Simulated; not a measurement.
# CaO with Mg replacing Ca — gradients around a point defect

Defect: Mg replacing Ca, neutral cell, 54 atoms; a supercell of CaO (rock salt type, Fm-3m) built from a computed structure from the Materials Project (it need not be an observed phase), with the ions relaxed around the defect (PBE).

Space group Fm-3m (No. 225); a = 14.4213 Å.

| site | Wyckoff | site symmetry | x | y | z |
| --- | --- | --- | --- | --- | --- |
| Mg | 4a | m-3m | 0.0000 | 0.0000 | 0.0000 |
| Ca2 | 48h | m.m2 | 0.1654 | 0.1654 | 0.0000 |
| Ca5 | 32f | .3m | 0.3333 | 0.1667 | 0.1667 |
| Ca15 | 24e | 4m.m | 0.5000 | 0.5000 | 0.3331 |
| O28 | 32f | .3m | 0.1666 | 0.1666 | 0.1666 |
| O30 | 24e | 4m.m | 0.5000 | 0.5000 | 0.1602 |
| O32 | 48i | m.m2 | 0.5000 | 0.3337 | 0.3337 |
| O41 | 4b | m-3m | 0.5000 | 0.5000 | 0.5000 |

One atom of each set is listed; the run and its k-mesh use a cell of 54 atoms with edges of 10.20, 10.20, 10.20 Å.

All values are calculated (DFT, PBE, plane waves and PAW, scalar-relativistic, 420 eV cutoff, Γ-centred 2×2×2 k-points, Fermi–Dirac smearing 0.01 eV), not measured.

C_Q = eQV_zz/h, which is 24.18 MHz for Q = 1 b and V_zz = 10²¹ V/m²; η = (V_xx − V_yy)/V_zz.

Moments used: Q(25Mg) = 199.4 mb; Q(17O) = -25.58 mb; Q(43Ca) = -40.80 mb.

Problem. What gradients do the nuclei at and around the defect feel?

Solution. The run is not spin-polarised.

| site | atoms alike | distance (Å) | V_zz (10²¹ V/m²) | η | C_Q (MHz) |
| --- | --- | --- | --- | --- | --- |
| Mg | 1 | 0.00 | 0.00 | – | 0 |
| O30 | 6 | 2.31 | 2.24 | 0.00 | -1.38 |
| Ca2 | 12 | 3.37 | 0.56 | 0.83 | -0.555 |
| O28 | 8 | 4.16 | -0.089 | 0.00 | 0.055 |
| Ca15 | 6 | 4.80 | 1.17 | 0.00 | -1.15 |
| O32 | 12 | 5.38 | 0.27 | 0.27 | -0.167 |
| Ca5 | 8 | 5.89 | -0.015 | 0.00 | 0.015 |
| O41 | 1 | 7.21 | 0.00 | – | 0 |

In the pure host every site is cubic and has no gradient, so all of these come from the defect and its images; values under about 0.05 can also be noise of the relaxation.

The impurity has 6 O at 2.31 Å.

The defect repeats with the cell of 54 atoms, so it feels its images. O32, Ca5 and O41 lie about as near to a second image as to the first, so V_zz and η there (zeros too) aren't those beside a lone defect. The relaxation keeps the site symmetry m-3m of the start, so the impurity can't leave its site; a start off the site could end lower.

The relaxation (5 steps) took 3.8 min of wall time (3.8 min of CPU time) and 1.7 GiB at its peak, on 1 thread of Intel Xeon Platinum 8488C (Sapphire Rapids) (x86_64; 48 cores open to the job, memory cap 3.0 GiB, no GPU), a shared host with a load of 0.8 a core.
